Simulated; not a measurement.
Space group Pnnm (No. 58). a = 4.286 Å, b = 4.538 Å, c = 2.826 Å, α = 90.00°, β = 90.00°, γ = 90.00°
```
atom site symmetry x y z
  Co    4g       ..m  0.7281  0.6772  0.0000
   N    2a     ..2/m  0.0000  0.0000  0.0000
```

Equation of state of this Co2N structure (not necessarily the ground state), with shape and atoms relaxed at each volume where symmetry leaves them free. It has no gap at any of these volumes. The calculation used an electronic-structure code, DFT PBE, scalar-relativistic, plane waves, PAW.

Cutoff 420 eV; k points 8×8×12 on the computed 6-atom cell (Γ-centred); Gaussian smearing, width 0.10 eV; no spin polarisation.

```tsv
V (Å³/atom)	E − E(largest V) (meV/atom)	P (GPa)
8.064	71.56	42.81
8.339	10.29	29.10
8.614	-29.43	17.67
8.889	-51.07	8.05
9.164	-57.63	0.02
9.439	-51.64	-6.78
9.714	-35.33	-12.15
10.080	0.00	-18.64
```

Fit a third-order Birch–Murnaghan equation to E(V).

V0 = 9.16 Å³/atom, B0 = 243 GPa, B0' = 5.0.

Spin polarisation was left out, and a magnetic state may lie lower.

Wall times with 6 atoms in the input, where recorded: PBE fixed-volume relaxation (7 runs), 98 s to 2.7 min each; PBE cell relaxation, 2.6 min. They ran on one thread (processor not recorded). The times give a sense of scale, and aren't a controlled comparison. The program was a development build.
